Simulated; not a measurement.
How much do the gradients of SiO2 with phosphorus replacing Si depend on the method?

Cell: a supercell of SiO2 (quartz type, P3_121) built from a structure deposited in the COD, with the ions relaxed around the defect (PBE).

```cif
data_Si17PO36
_symmetry_space_group_name_H-M 'C2'
_symmetry_Int_Tables_number 5
_cell_length_a 8.5144
_cell_length_b 14.7474
_cell_length_c 10.8182
_cell_angle_alpha 90.000
_cell_angle_beta 90.000
_cell_angle_gamma 90.000
loop_
_atom_site_label
_atom_site_type_symbol
_atom_site_symmetry_multiplicity
_atom_site_Wyckoff_symbol
_atom_site_fract_x
_atom_site_fract_y
_atom_site_fract_z
P P 2 b 0.5000 0.3248 0.5000
Si2 Si 2 a 0.5000 0.3213 0.0000
Si3 Si 2 b 0.5000 0.9889 0.5000
Si4 Si 2 a 0.5000 0.9868 0.0000
Si5 Si 2 b 0.5000 0.6545 0.5000
Si6 Si 2 a 0.5000 0.6568 0.0000
Si7 Si 4 c 0.7330 0.0886 0.3313
Si8 Si 4 c 0.7323 0.0883 0.8329
Si9 Si 4 c 0.7353 0.7565 0.3316
Si10 Si 4 c 0.7343 0.7547 0.8342
Si11 Si 4 c 0.2359 0.9231 0.3333
Si12 Si 4 c 0.2315 0.9225 0.8354
O19 O 4 c 0.7942 0.0234 0.2203
O20 O 4 c 0.7987 0.0226 0.7221
O21 O 4 c 0.3022 0.1876 0.2283
O22 O 4 c 0.2967 0.1899 0.7225
O23 O 4 c 0.2893 0.8554 0.2246
O24 O 4 c 0.2902 0.8570 0.7222
O25 O 4 c 0.6378 0.9238 0.5551
O26 O 4 c 0.6374 0.9222 0.0557
O27 O 4 c 0.1340 0.0904 0.5603
O28 O 4 c 0.1378 0.0933 0.0576
O29 O 4 c 0.6276 0.2630 0.5554
O30 O 4 c 0.6380 0.2568 0.0545
O31 O 4 c 0.5687 0.0524 0.3899
O32 O 4 c 0.5686 0.0501 0.8888
O33 O 4 c 0.5767 0.7205 0.3953
O34 O 4 c 0.5672 0.7202 0.8884
O35 O 4 c 0.5670 0.3859 0.3966
O36 O 4 c 0.5655 0.3854 0.8887
```

One atom of each set is listed; the run and its k-mesh use a cell of 54 atoms with edges of 8.51, 8.51, 10.82 Å.

First run. The numbers come from a DFT calculation (PBE, plane waves and PAW, scalar-relativistic, 420 eV cutoff, Γ-centred 3×3×2 k-points, Fermi–Dirac smearing 0.01 eV, cell charge +1).

| site | V_zz (10²¹ V/m²) | η |
| --- | --- | --- |
| P | 1.06 | 0.71 |
| Si2 | 0.54 | 0.77 |
| Si3 | -0.67 | 0.87 |
| Si6 | 0.89 | 0.34 |
| Si9 | 3.59 | 0.33 |
| O22 | 9.09 | 0.30 |
| O24 | 9.31 | 0.22 |
| O25 | 9.30 | 0.29 |
| O27 | 9.38 | 0.25 |
| O29 | 12.82 | 0.19 |
| O31 | 9.40 | 0.22 |
| O34 | 9.22 | 0.28 |
| O35 | 12.78 | 0.22 |
| O36 | 9.14 | 0.29 |

Second run. The same atoms and settings, except that the functional is r2SCAN and the cutoff is 500 eV.

**Question.** Given the first result, estimate the second.

**Answer.** 

| site | V_zz | η | change of V_zz |
| --- | --- | --- | --- |
| P | 1.05 | 0.72 | -0.01 |
| Si2 | 0.52 | 0.80 | -0.02 |
| Si3 | -0.65 | 0.84 | +0.02 |
| Si6 | 0.87 | 0.37 | -0.02 |
| Si9 | 3.62 | 0.32 | +0.03 |
| O22 | 8.94 | 0.30 | -0.15 |
| O24 | 9.17 | 0.22 | -0.14 |
| O25 | 9.16 | 0.29 | -0.14 |
| O27 | 9.23 | 0.26 | -0.15 |
| O29 | 12.92 | 0.18 | +0.10 |
| O31 | 9.26 | 0.22 | -0.14 |
| O34 | 9.08 | 0.28 | -0.14 |
| O35 | 12.89 | 0.22 | +0.11 |
| O36 | 9.00 | 0.29 | -0.14 |

The largest change of V_zz is on O22, from 9.09 to 8.94. In per cent, |V_zz| changes by -1 on P, -4 to +1 on Si, -2 to +1 on O (all sites that start above 0.5). The table leaves out 16 of the 30 sites, with |V_zz| up to 9.71; their tensors move by 0.14 at most along any direction. The statements above cover all sites.

The defect repeats with the cell of 54 atoms, so it feels its images: sites between two images don't show the values beside a lone defect, and zeros or small values of η there can come from the images' arrangement. O and Si carry a gradient in the pure host already, so the values there aren't the defect's effect alone. The relaxation keeps the site symmetry 2 of the start, so the impurity can move only along its axis; a start off the site could end lower. A uniform background compensates the cell's charge.

Of two timed runs behind this (inputs of 54 atoms), the shorter needed 63 s of wall time and the longer 2.9 min, on 4 threads of Intel Xeon Platinum 8488C (Sapphire Rapids). Launch command: `dft run input.yaml --threads 4 --pin off --max-ram 8192MiB --backend cpu --events-out ev --progress --plain --runs-dir out`. The machines were shared with other jobs. The program was a development build.
